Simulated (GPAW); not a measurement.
# HfPbO3 (Pm-3m) in GPAW: single point with LDA

Aim: the single point of HfPbO3 with LDA.

All numbers are computed with GPAW 26.7.0; they aren't measurements. Logs are shortened: lines on timing, memory, paths and dates and some standing lists are left out, and cuts for length are marked. The log counts tension as positive stress, the text compression.

## 1. Starting point

The structure is cubic, space group Pm-3m (No. 221). Conventional cell: a = 4.155 Å, b = 4.155 Å, c = 4.155 Å, α = 90.00°, β = 90.00°, γ = 90.00°. Pb (site symmetry m-3m) is surrounded by 12 O at 2.94 Å. Hf (site symmetry m-3m) is surrounded by 6 O at 2.08 Å. Around O (site symmetry 4/mmm) lie 2 Hf at 2.08 Å.

The cell comes from a database or a generator and needn't be the stable form of this composition.

## 2. Single point, LDA

The input, run.py:

```python
from ase import Atoms
from ase.dft.bandgap import bandgap
from ase.io import write
from ase.units import GPa
from gpaw import GPAW, PW

atoms = Atoms(['Pb', 'Hf', 'O', 'O', 'O'],
              cell=[[4.155481, 0.0, 0.0],
                    [0.0, 4.155481, 0.0],
                    [0.0, 0.0, 4.155481]],
              scaled_positions=[[0.0, 0.0, 0.0],
                                [0.5, 0.5, 0.5],
                                [0.5, 0.5, 0.0],
                                [0.5, 0.0, 0.5],
                                [0.0, 0.5, 0.5]],
              pbc=True)

calc = GPAW(mode=PW(600),
            xc='LDA',
            kpts={'size': (5, 5, 5), 'gamma': True},
            occupations={'name': 'fermi-dirac', 'width': 0.05},
            nbands=38,
            maxiter=120,
            txt='gpaw.txt')
atoms.calc = calc
energy = atoms.get_potential_energy()
forces = atoms.get_forces()
stress = atoms.get_stress()
calc.write('gs.gpw')
write('result.traj', atoms)
print(f'Energy: {energy:.6f} eV')
print('Forces (eV/A):')
print(forces.round(4))
print('Stress (GPa):', (stress / GPa).round(3))
print('Fermi level:', round(calc.get_fermi_level(), 4), 'eV')
print(f'Gap: {bandgap(calc)[0]:.4f} eV, direct: {bandgap(calc, direct=True)[0]:.4f} eV')
```

Potentials or basis: the program's PAW data sets (release 1.2.1) made for this functional, pw.

Started as:

```
OMP_NUM_THREADS=1 python run.py
```

gpaw.txt:

```text
__  _  _
 | _ |_)|_||  |
 |__||  | ||/\| - 26.7.0

Input parameters:
  mode=PW(ecut=600.0),
  kpts=MonkhorstPack(size=(5, 5, 5), gamma=True),
  maxiter=120,
  nbands=38,
  occupations=Occupations(name='fermi-dirac', width=0.05),
  xc=XC(name='LDA')

Diagonalizing LCAO Hamiltonian
Converting LCAO to pw mode
    .---------.
   /|         |
  / |         |
 *  |         |
 |O |  Hf     |
 |  .---------.
 | /  O      /
 |/    O    /
 Pb--------*

Atoms  # Å, Bohr magnetons
|   | symbol |        x |        y |        z |    initial magnetic moments |
|---|--------|----------|----------|----------|-----------------------------|
| 0 |     Pb | 0.000000 | 0.000000 | 0.000000 | ( 0.0000,  0.0000,  0.0000) |
| 1 |     Hf | 2.077740 | 2.077740 | 2.077740 | ( 0.0000,  0.0000,  0.0000) |
| 2 |      O | 2.077740 | 2.077740 | 0.000000 | ( 0.0000,  0.0000,  0.0000) |
| 3 |      O | 2.077740 | 0.000000 | 2.077740 | ( 0.0000,  0.0000,  0.0000) |
| 4 |      O | 0.000000 | 2.077740 | 2.077740 | ( 0.0000,  0.0000,  0.0000) |

Unit cell  # Å
| periodic |        x |        y |        z |  lengths |    angles |
|----------|----------|----------|----------|----------|-----------|
|      yes | 4.155481 | 0.000000 | 0.000000 | 4.155481 | 90.000000 |
|      yes | 0.000000 | 4.155481 | 0.000000 | 4.155481 | 90.000000 |
|      yes | 0.000000 | 0.000000 | 4.155481 | 4.155481 | 90.000000 |

Number of symmetries: 48
Symmetry operations  # r_c * U_cc + t_c -> r_c
|    | kind |            matrix            |
|----|------|------------------------------|
|  0 |  E   |  1, 0, 0,  0, 1, 0,  0, 0, 1 |
|  1 |  σ   |  1, 0, 0,  0, 1, 0,  0, 0,-1 |
|  2 |  σ   |  1, 0, 0,  0, 0, 1,  0, 1, 0 |
|  3 |  C4  |  1, 0, 0,  0, 0, 1,  0,-1, 0 |
|  4 |  C4  |  1, 0, 0,  0, 0,-1,  0, 1, 0 |
|  5 |  σ   |  1, 0, 0,  0, 0,-1,  0,-1, 0 |
|  6 |  σ   |  1, 0, 0,  0,-1, 0,  0, 0, 1 |
|  7 |  C2  |  1, 0, 0,  0,-1, 0,  0, 0,-1 |
|  8 |  σ   |  0, 1, 0,  1, 0, 0,  0, 0, 1 |
|  9 |  C2  |  0, 1, 0,  1, 0, 0,  0, 0,-1 |
| 10 |  C3  |  0, 1, 0,  0, 0, 1,  1, 0, 0 |
| 11 |  S6  |  0, 1, 0,  0, 0, 1, -1, 0, 0 |
| 12 |  S6  |  0, 1, 0,  0, 0,-1,  1, 0, 0 |
| 13 |  C3  |  0, 1, 0,  0, 0,-1, -1, 0, 0 |
| 14 |  C4  |  0, 1, 0, -1, 0, 0,  0, 0, 1 |
| 15 |  S4  |  0, 1, 0, -1, 0, 0,  0, 0,-1 |
| 16 |  C3  |  0, 0, 1,  1, 0, 0,  0, 1, 0 |
| 17 |  S6  |  0, 0, 1,  1, 0, 0,  0,-1, 0 |
| 18 |  σ   |  0, 0, 1,  0, 1, 0,  1, 0, 0 |
| 19 |  C4  |  0, 0, 1,  0, 1, 0, -1, 0, 0 |
| 20 |  C2  |  0, 0, 1,  0,-1, 0,  1, 0, 0 |
| 21 |  S4  |  0, 0, 1,  0,-1, 0, -1, 0, 0 |
| 22 |  S6  |  0, 0, 1, -1, 0, 0,  0, 1, 0 |
| 23 |  C3  |  0, 0, 1, -1, 0, 0,  0,-1, 0 |
| 24 |  S6  |  0, 0,-1,  1, 0, 0,  0, 1, 0 |
| 25 |  C3  |  0, 0,-1,  1, 0, 0,  0,-1, 0 |
| 26 |  C4  |  0, 0,-1,  0, 1, 0,  1, 0, 0 |
| 27 |  σ   |  0, 0,-1,  0, 1, 0, -1, 0, 0 |
| 28 |  S4  |  0, 0,-1,  0,-1, 0,  1, 0, 0 |
| 29 |  C2  |  0, 0,-1,  0,-1, 0, -1, 0, 0 |
| 30 |  C3  |  0, 0,-1, -1, 0, 0,  0, 1, 0 |
| 31 |  S6  |  0, 0,-1, -1, 0, 0,  0,-1, 0 |
| 32 |  C4  |  0,-1, 0,  1, 0, 0,  0, 0, 1 |
| 33 |  S4  |  0,-1, 0,  1, 0, 0,  0, 0,-1 |
| 34 |  S6  |  0,-1, 0,  0, 0, 1,  1, 0, 0 |
| 35 |  C3  |  0,-1, 0,  0, 0, 1, -1, 0, 0 |
| 36 |  C3  |  0,-1, 0,  0, 0,-1,  1, 0, 0 |
| 37 |  S6  |  0,-1, 0,  0, 0,-1, -1, 0, 0 |
| 38 |  σ   |  0,-1, 0, -1, 0, 0,  0, 0, 1 |
| 39 |  C2  |  0,-1, 0, -1, 0, 0,  0, 0,-1 |
| 40 |  σ   | -1, 0, 0,  0, 1, 0,  0, 0, 1 |
| 41 |  C2  | -1, 0, 0,  0, 1, 0,  0, 0,-1 |
| 42 |  C2  | -1, 0, 0,  0, 0, 1,  0, 1, 0 |
[... 103 lines left out ...]
    Z:       8.0
    valence: 6
    core:    2
    charge:  0.0  # [|e|]
    compensation charges:
      type: gauss
      rc: 0.21  # [Å]
      lmax: 2
    cutoffs:
      filter: 1.17  # [Å]
      core: 0.83  # [Å]
    projectors
    | kind |    occ | energy [eV] | rcut [Å] |
    |------|--------|-------------|----------|
    |   2s |  2.000 |     -23.752 |    0.688 |
    |   2p |  4.000 |      -9.195 |    0.598 |
    |    s |        |       3.459 |    0.688 |
    |    p |        |      18.016 |    0.598 |
    |    d |        |       0.000 |    0.619 |

    Using partial waves for O as LCAO basis

Reference energy: -982695.986324  # eV

eigensolver:
  PPCG
  Converge bands: occupied
  niter=2

density mixing:
  MSR1-Mixer
  Pratt-step length: 0.05
  Maximum mixing coefficient: 0.75
  Old densities: 10
  SVD Regularization: 0.005
  Good broyden scale: 1.0
  Trust region scale: 1.0
  Backstep threshold: 4.0
  History deletion threshold: 6.0
  Fourier metric: weight=20.0, sigma=0.015

occupation numbers:
  Fermi-Dirac:
    width: 0.0500  # eV

poisson solver:
  ecut: 4800.0  # eV

xc functional:
  name: None

convergence criteria:
- Maximum [total energy] change in last 3 cyles: 0.0005 eV / valence electron
- Maximum integral of absolute [dens]ity change: 0.0001 electrons / valence electron
- Maximum integral of absolute [eigenst]ate change: 4e-08 eV^2 / valence electron
maximum number of iterations: 120

SCF iterations
|iter     | |      energy | eigst |  dens |
|---------|-|-------------|-------|-------|
|iter:   1| |  -49.439599 | +0.03 |       |
|iter:   2| |  -47.648888 | -1.47 | -0.87 |
|iter:   3| |  -43.266114 | -0.89 | -0.93 |
|iter:   4| |  -43.190197 | -2.62 | -1.51 |
|iter:   5| |  -43.161568 | -3.29 | -1.75 |
|iter:   6| |  -43.161463 | -4.89 | -2.65 |
|iter:   7| |  -43.161484c| -5.82 | -3.09 |
|iter:   8| |  -43.161483c| -7.21 | -4.09c|
|iter:   9| |  -43.161483c| -7.57c| -4.59c|

Converged in 9 steps
Energy contributions relative to reference atoms: (reference = -982695.986324)

Energy contributions:
  Kinetic:          36.514505
  Coulomb:         -42.519243
  Zero:              0.117353
  External:          0.000000
  Xc:              -37.274097
  Entropy:          -0.000000
  Spinorbit:         0.000000
  ----------------------------
  Free energy:     -43.161483
  Extrapolated:    -43.161483

dipole moment: (-29.249395, -29.249395, -29.249395)  # |e|*Ang

Fermi level: 6.802
Eigenvalues  # (at kpt = [0.000, 0.000, 0.000])
| band index |      eig [eV] | occ [0-2] |
|------------|---------------|-----------|
|          0 |       -53.962 |     2.000 |
|        ... |               |           |
|         14 |         3.073 |     2.000 |
|         15 |         3.073 |     2.000 |
|         16 |         4.810 |     2.000 |
|         17 |         4.810 |     2.000 |
|         18 |         4.810 |     2.000 |
|         19 |         5.320 |     2.000 |
[... 8 lines left out ...]
|         28 |        14.070 |     0.000 |
|         29 |        14.070 |     0.000 |
|        ... |               |           |
|         37 |        23.522 |     0.000 |

Gap: 2.811 eV
Transition (v -> c):
  (s=0, k=9, n=21, [0.40, 0.40, 0.40]) -> (s=0, k=4, n=22, [0.40, 0.00, 0.00])
Direct/indirect transitions are different
Direct gap: 3.022 eV
Transition at: (s=0, k=4, n=21, [0.40, 0.00, 0.00])

Forces  # eV/Ang
|        x |        y |        z |
|----------|----------|----------|
|  0.00000 | -0.00000 |  0.00000 |  # Pb   0
| -0.00000 | -0.00000 | -0.00000 |  # Hf   1
|  0.00000 |  0.00000 |  0.00000 |  # O    2
| -0.00000 |  0.00000 |  0.00000 |  # O    3
|  0.00000 | -0.00000 | -0.00000 |  # O    4

Stress tensor  # eV/Ang^3
|        x |        y |        z |
|----------|----------|----------|
| 0.081240 | 0.000000 | 0.000000 |
| 0.000000 | 0.081240 | 0.000000 |
| 0.000000 | 0.000000 | 0.081240 |

# Writing to gs.gpw (mode='')
```

stdout:

```text
Energy: -43.161483 eV
Forces (eV/A):
[[ 0. -0.  0.]
 [-0. -0. -0.]
 [ 0.  0.  0.]
 [-0.  0.  0.]
 [ 0. -0. -0.]]
Stress (GPa): [13.016 13.016 13.016  0.     0.     0.   ]
Fermi level: 6.8019 eV
Gap: 2.8112 eV, direct: 3.0224 eV
```

Wall time 14 s (1 thread of Arm Neoverse V2, shared host); peak memory 0.18 GiB.

Results:

- Free energy: -43.1615 eV
- Pressure: -13.0 GPa
- Band gap on the k mesh: 2.81 eV, indirect (least direct gap 3.02 eV)

Levels at points of the mesh, in eV from the valence-band top:
```
           k point  band 20  band 21  band 22  band 23  band 24  band 25
(0.00, 0.00, 0.00)    -0.35    -0.35    -0.35     4.16     4.16     4.16
```

Caveat: the cutoff is short for stress and forces, so pressures can be off by a GPa or more; spin-orbit coupling is left out, which as a rule narrows the gap of such compounds by several tenths of an eV; an odd mesh through Γ misses points on the zone boundary, where band edges often lie.
